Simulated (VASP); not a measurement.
Crystal: NdSb.

```
Nd Sb
1.0
     4.10948    0.00000    0.00000
     0.00000    4.10948    0.00000
     0.00000    0.00000    3.45081
Nd Sb
1 1
Direct
  0.00000 0.00000 0.00000
  0.50000 0.50000 0.50000
```

Measurements of this composition are mostly on another form, of space group No. 225.

```yaml
Program: VASP 6.6.1
Task: single point
Functional: PBE
Potentials_or_basis: VASP PAW PBE potentials, release 64 (Nd, Sb)
Cutoff: 520 eV
k_mesh: 7 × 7 × 8
Occupations: fermi-dirac, width 0.05 eV
Spin: collinear spin, ferromagnetic start
Starting_moments: "[3.0, 0.0] μB"
```

On this cell: pressure 0.2 GPa; largest force under 0.003 eV/Å; net moment 3.70 μB per cell; site moments Nd +3.28; Sb -0.07 μB; band gap on the k mesh none (metal or under the smearing width).

The same run follows on a disturbed copy (atoms moved at random, drawn with an rms of 0.05 Å):

```
Nd Sb
1.0
     4.10948    0.00000    0.00000
     0.00000    4.10948    0.00000
     0.00000    0.00000    3.45081
Nd Sb
1 1
Direct
  0.00797 0.00530 0.99023
  0.49913 0.49631 0.50001
```

Task: What changes?

Result: The energy (extrapolated to zero smearing) moves by +2.5 meV/atom; pressure 0.3 GPa; largest force 0.168 eV/Å; net moment 3.70 μB per cell; site moments Nd +3.28; Sb -0.07 μB; band gap on the k mesh none (metal or under the smearing width).

Forces on the atoms (eV/Å):
```
Nd  -0.111 -0.112  0.057
Sb   0.111  0.112 -0.057
```

Stress tensor (GPa, compression positive):
```
 0.81  0.06 -0.03
 0.06  0.80 -0.03
-0.03 -0.03 -0.76
```

Caveats: the magnetic or orbital state may not be the lowest; spin-orbit coupling is left out, which moves the levels of the heavy elements; without U or exact exchange the f levels are misplaced, which can close gaps and shift moments and volumes.

Timing: of two timed runs behind this (PBE single point; inputs of 2 atoms), the shorter took 4.2 min of wall time and the longer 13 min, on one MPI rank of AMD EPYC 7R43 (Zen 3). Launch command: `mpirun -np 1 vasp_std > vasp.out`. The hosts were shared with other jobs.
